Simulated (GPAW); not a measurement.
# GaSe (R3m) in GPAW: single point with LDA

Aim: the single point of GaSe with LDA.

Program: GPAW 26.7.0. These are calculated values, not measurements. Logs are shortened: lines on timing, memory, paths and dates and some standing lists are left out, and cuts for length are marked. The log counts tension as positive stress, the text compression.

## (1) The structure

It takes space group R3m (No. 160, trigonal). The conventional cell has a = 3.774 Å, b = 3.774 Å, c = 26.114 Å, α = 90.00°, β = 90.00°, γ = 120.00°. Se (site symmetry 3m) is surrounded by 3 Ga at 2.47 Å. Se (site symmetry 3m) is surrounded by 3 Ga at 2.47 Å. Ga (site symmetry 3m) has 1 Ga at 2.44 Å and 3 Se at 2.47 Å as nearest neighbours. Around Ga (site symmetry 3m) lie 1 Ga at 2.44 Å and 3 Se at 2.47 Å.

Measurements of this composition are mostly on another form, of space group No. 187.

## (2) Single point, LDA

run.py reads:

```python
from ase.dft.bandgap import bandgap
from ase.io import read, write
from ase.units import GPa
from gpaw import GPAW, PW

atoms = read('POSCAR')

calc = GPAW(mode=PW(400),
            xc='LDA',
            kpts={'size': (7, 7, 7), 'gamma': True},
            occupations={'name': 'fermi-dirac', 'width': 0.05},
            nbands=20,
            maxiter=120,
            txt='gpaw.txt')
atoms.calc = calc
energy = atoms.get_potential_energy()
forces = atoms.get_forces()
stress = atoms.get_stress()
calc.write('gs.gpw')
write('result.traj', atoms)
print(f'Energy: {energy:.6f} eV')
print('Forces (eV/A):')
print(forces.round(4))
print('Stress (GPa):', (stress / GPa).round(3))
print('Fermi level:', round(calc.get_fermi_level(), 4), 'eV')
print(f'Gap: {bandgap(calc)[0]:.4f} eV, direct: {bandgap(calc, direct=True)[0]:.4f} eV')
```

POSCAR reads:

```
GaSe
1.0
    1.8870902652      1.0895120726      8.7046986292
   -1.8870902652      1.0895120726      8.7046986292
    0.0000000000     -2.1790241452      8.7046986292
Se Ga
2 2
Direct
    0.5759746700      0.5759746700      0.5759746700
    0.7576723700      0.7576723700      0.7576723700
    0.9535395200      0.9535395200      0.9535395200
    0.0468134400      0.0468134400      0.0468134400
```

Potentials or basis: the program's PAW data sets (release 1.2.1) made for this functional, pw.

Started as:

```bash
> OMP_NUM_THREADS=1 python run.py
```

gpaw.txt:

```text
__  _  _
 | _ |_)|_||  |
 |__||  | ||/\| - 26.7.0

Input parameters:
  mode=PW(ecut=400.0),
  kpts=MonkhorstPack(size=(7, 7, 7), gamma=True),
  maxiter=120,
  nbands=20,
  occupations=Occupations(name='fermi-dirac', width=0.05),
  xc=XC(name='LDA')

Diagonalizing LCAO Hamiltonian
Converting LCAO to pw mode

       Ga

       Se

       Se

       Ga

Atoms  # Å, Bohr magnetons
|   | symbol |         x |        y |         z |    initial magnetic moments |
|---|--------|-----------|----------|-----------|-----------------------------|
| 0 |     Se |  0.000000 | 0.000000 | 15.041058 | ( 0.0000,  0.0000,  0.0000) |
| 1 |     Se | -0.000000 | 0.000000 | 19.785929 | ( 0.0000,  0.0000,  0.0000) |
| 2 |     Ga |  0.000000 | 0.000000 | 24.900822 | ( 0.0000,  0.0000,  0.0000) |
| 3 |     Ga | -0.000000 | 0.000000 |  1.222491 | ( 0.0000,  0.0000,  0.0000) |

Unit cell  # Å
| periodic |         x |         y |        z |  lengths |    angles |
|----------|-----------|-----------|----------|----------|-----------|
|      yes |  1.887090 |  1.089512 | 8.704699 | 8.973289 | 24.279965 |
|      yes | -1.887090 |  1.089512 | 8.704699 | 8.973289 | 24.279965 |
|      yes |  0.000000 | -2.179024 | 8.704699 | 8.973289 | 24.279965 |

Number of symmetries: 6
Symmetry operations  # r_c * U_cc + t_c -> r_c
|   | kind |            matrix            |
|---|------|------------------------------|
| 0 |  E   |  1, 0, 0,  0, 1, 0,  0, 0, 1 |
| 1 |  σ   |  1, 0, 0,  0, 0, 1,  0, 1, 0 |
| 2 |  σ   |  0, 1, 0,  1, 0, 0,  0, 0, 1 |
| 3 |  C3  |  0, 1, 0,  0, 0, 1,  1, 0, 0 |
| 4 |  C3  |  0, 0, 1,  1, 0, 0,  0, 1, 0 |
| 5 |  σ   |  0, 0, 1,  0, 1, 0,  1, 0, 0 |

BZ-sampling:
  Number of BZ points: 343
  Number of IBZ points: 44

  Monkhorst-Pack size: [7, 7, 7]
  Monkhorst-Pack shift: [0, 0, 0]

K-points  # in reciprocal-cell coordinates
|     |                                coordinates |     weight |
|-----|--------------------------------------------|------------|
|   0 | (  0.00000000,   0.00000000,   0.00000000) | 0.00291545 |
|   1 | (  0.14285714,   0.00000000,  -0.14285714) | 0.01749271 |
|   2 | (  0.14285714,   0.00000000,   0.00000000) | 0.01749271 |
|   3 | (  0.14285714,   0.14285714,  -0.14285714) | 0.01749271 |
|   4 | (  0.14285714,   0.14285714,   0.00000000) | 0.01749271 |
|   5 | (  0.14285714,   0.14285714,   0.14285714) | 0.00583090 |
|   6 | (  0.28571429,  -0.14285714,  -0.14285714) | 0.01749271 |
|   7 | (  0.28571429,   0.00000000,  -0.28571429) | 0.01749271 |
|   8 | (  0.28571429,   0.00000000,  -0.14285714) | 0.03498542 |
|   9 | (  0.28571429,   0.00000000,   0.00000000) | 0.01749271 |
| ... |                                            |            |
|  43 | (  0.42857143,   0.42857143,   0.42857143) | 0.00583090 |

Plane wave coefficients: 1962
Cutoff: 400.0 eV

Spin-components: 1 (collinear spins)
Bands:           20
Projectors:      20
Spin-degeneracy: 2
Datatype:        complex128

Parallelization:
  kpt:    1
  domain: 1
  band:   1

Density:
  Valence electrons: 18.0
  Components: 1
  Grid points: [42 42 42]
  Charge: 0.0  # |e|

Potential:
  Grid points: [42 42 42]

species:
  Se:
    name:    Selenium
    Z:       34.0
    valence: 6
    core:    28
    charge:  0.0  # [|e|]
    compensation charges:
      type: gauss
      rc: 0.27  # [Å]
      lmax: 2
    cutoffs:
      filter: 1.77  # [Å]
      core: 2.67  # [Å]
    projectors
    | kind |    occ | energy [eV] | rcut [Å] |
    |------|--------|-------------|----------|
    |   4s |  2.000 |     -17.472 |    0.847 |
    |   4p |  4.000 |      -6.656 |    1.005 |
    |    s |        |       9.739 |    0.847 |
    |    p |        |      20.555 |    1.005 |
    |    d |        |       0.000 |    0.847 |

    Using partial waves for Se as LCAO basis

  Ga:
    name:    Gallium
    Z:       31.0
    valence: 3
    core:    28
    charge:  0.0  # [|e|]
    compensation charges:
      type: gauss
      rc: 0.37  # [Å]
      lmax: 2
    cutoffs:
      filter: 2.06  # [Å]
      core: 4.17  # [Å]
    projectors
    | kind |    occ | energy [eV] | rcut [Å] |
    |------|--------|-------------|----------|
    |   4s |  2.000 |      -9.167 |    1.164 |
    |   4p |  1.000 |      -2.734 |    1.164 |
    |    s |        |      18.045 |    1.164 |
    |    p |        |      24.478 |    1.164 |
    |    d |        |       0.000 |    1.164 |

    Using partial waves for Ga as LCAO basis

Reference energy: -237650.459487  # eV

eigensolver:
  PPCG
  Converge bands: occupied
  niter=2

density mixing:
  MSR1-Mixer
  Pratt-step length: 0.05
  Maximum mixing coefficient: 0.75
  Old densities: 10
  SVD Regularization: 0.005
  Good broyden scale: 1.0
  Trust region scale: 1.0
  Backstep threshold: 4.0
  History deletion threshold: 6.0
  Fourier metric: weight=20.0, sigma=0.015

occupation numbers:
  Fermi-Dirac:
    width: 0.0500  # eV

poisson solver:
  ecut: 3200.0  # eV

xc functional:
  name: None

convergence criteria:
- Maximum [total energy] change in last 3 cyles: 0.0005 eV / valence electron
- Maximum integral of absolute [dens]ity change: 0.0001 electrons / valence electron
- Maximum integral of absolute [eigenst]ate change: 4e-08 eV^2 / valence electron
maximum number of iterations: 120

SCF iterations
|iter     | |      energy | eigst |  dens |
|---------|-|-------------|-------|-------|
|iter:   1| |  -17.818814 | -0.52 |       |
|iter:   2| |  -17.788995 | -2.38 | -0.99 |
|iter:   3| |  -17.653807 | -2.31 | -1.02 |
|iter:   4| |  -17.662803 | -2.43 | -1.49 |
|iter:   5| |  -17.599562 | -3.00 | -1.53 |
|iter:   6| |  -17.599547 | -4.65 | -2.34 |
|iter:   7| |  -17.599557c| -5.73 | -2.88 |
|iter:   8| |  -17.599558c| -6.56 | -3.63 |
|iter:   9| |  -17.599557c| -7.44c| -4.13c|

Converged in 9 steps
Energy contributions relative to reference atoms: (reference = -237650.459487)

Energy contributions:
  Kinetic:          40.173488
  Coulomb:         -36.633473
  Zero:             -0.072315
  External:          0.000000
  Xc:              -21.067257
  Entropy:          -0.000000
  Spinorbit:         0.000000
  ----------------------------
  Free energy:     -17.599558
  Extrapolated:    -17.599557

dipole moment: (-0.000000, 0.000000, 20.482657)  # |e|*Ang

Fermi level: 3.740
Eigenvalues  # (at kpt = [0.000, 0.000, 0.000])
| band index |      eig [eV] | occ [0-2] |
|------------|---------------|-----------|
|          0 |       -10.704 |     2.000 |
|          1 |       -10.499 |     2.000 |
|          2 |        -3.442 |     2.000 |
|          3 |        -0.409 |     2.000 |
|          4 |         2.096 |     2.000 |
|          5 |         2.096 |     2.000 |
[... 9 lines left out ...]
|         15 |         9.564 |     0.000 |
|         16 |         9.994 |     0.000 |
|        ... |               |           |
|         19 |        13.068 |     0.000 |

Gap: 1.231 eV
Transition (v -> c):
  (s=0, k=37, n=8, [0.43, 0.43, -0.43]) -> (s=0, k=43, n=9, [0.43, 0.43, 0.43])
Direct/indirect transitions are different
Direct gap: 1.246 eV
Transition at: (s=0, k=43, n=8, [0.43, 0.43, 0.43])

Forces  # eV/Ang
|       x |        y |        z |
|---------|----------|----------|
| 0.00000 |  0.00000 |  0.03078 |  # Se   0
| 0.00000 |  0.00000 | -0.02233 |  # Se   1
| 0.00000 | -0.00000 |  0.05387 |  # Ga   2
| 0.00000 |  0.00000 | -0.06188 |  # Ga   3

Stress tensor  # eV/Ang^3
|        x |        y |        z |
|----------|----------|----------|
| 0.012146 | 0.000000 | 0.000000 |
| 0.000000 | 0.012146 | 0.000000 |
| 0.000000 | 0.000000 | 0.008775 |

# Writing to gs.gpw (mode='')
```

stdout:

```text
<dir> UserWarning: The angles between your unit-cell vectors are 24.3, 24.3 and 24.3 degrees.  Results may be wrong!  Please Niggli-reduce your unit-cell so that the angles are closer to 90 degrees:

  from ase.build import niggli_reduce
  niggli_reduce(atoms)

  warnings.warn(
Energy: -17.599557 eV
Forces (eV/A):
[[ 0.      0.      0.0308]
 [ 0.      0.     -0.0223]
 [ 0.     -0.      0.0539]
 [ 0.      0.     -0.0619]]
Stress (GPa): [1.946 1.946 1.406 0.    0.    0.   ]
Fermi level: 3.7397 eV
Gap: 1.2312 eV, direct: 1.2464 eV
```

Run time: 2 min. Hardware: 1 thread of Arm Neoverse V1, shared host; peak memory 0.25 GiB.

The run converged, but some of its settings lie outside the range that counts as converged, so its numbers aren't taken as properties of the crystal.

Results:

- Free energy: -17.5996 eV
- Pressure: -1.8 GPa
- Largest force: 0.062 eV/Å
- Band gap on the k mesh: 1.23 eV, indirect (least direct gap 1.25 eV)

Caveat: the cutoff is short for stress and forces, so pressures can be off by a GPa or more; an odd mesh through Γ misses points on the zone boundary, where band edges often lie; the program warned that so skewed a cell can give wrong results.
